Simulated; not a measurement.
**SrN2**

```yaml
crystal:
  lattice:
    - [-1.90595, 1.90595, 3.14130]
    - [1.90595, -1.90595, 3.14130]
    - [1.90595, 1.90595, -3.14130]
  atoms:
    - { symbol: Sr, position: [0.00000, 0.00000, 0.00000] }
    - { symbol: N, position: [0.40240, 0.40240, 0.00000] }
    - { symbol: N, position: [0.59760, 0.59760, 0.00000] }
```

Atom numbers follow the list: Sr1, N2, N3.

The conventional cell has a = 3.812 Å, b = 3.812 Å, c = 6.283 Å, α = 90.00°, β = 90.00°, γ = 90.00°. Around Sr (atom 1) lie 10 N at 2.53 to 2.76 Å. Around N (atom 2) lie 1 N at 1.23 Å.

The geometry is COD entry 1534678, unchecked; take it as a test cell.

All numbers are computed: DFT, PBE, all-electron LAPW, scalar-relativistic; DFT, PBE, PAW with the program's default frozen-core files, scalar-relativistic.

For LAPW: a Γ-centred 8×8×10 k mesh, Fermi–Dirac smearing of 0.02 eV, basis error target 1 meV/atom, no spin polarisation; this mesh doesn't keep the crystal's whole symmetry, which leaves small spurious terms. PAW takes a cutoff of 420 eV at this cell. The runs share mesh, smearing and spin set-up. Values come from LAPW unless marked.

```
Pressure at this cell                                                                                                  : 2.98 GPa
Band gap                                                                                                               : none: bands cross the Fermi level, a metal
Stress xx, yy, zz (compression positive)                                                                               : 1.49, 1.49, 5.97 GPa
Largest force                                                                                                          : 1.513 eV/Å on N2
Density of states at the Fermi level (0.2 eV bin)                                                                      : 1.41 states/eV per cell
Löwdin charges (with 0.47 e of the cell spilling out of the atomic basis, so their sizes and signs hang on that basis) : Sr1 1.72, N2 -0.62 e
Bader charges (from the PAW run)                                                                                       : Sr1 +1.45, N2 -0.73 e
Volume per atom                                                                                                        : 15.21 Å³
```

Of two timed runs behind this (inputs of 3 atoms), the shorter needed 28 s of wall time and the longer 3.5 min, on one thread (processor not recorded). The program was a development build.
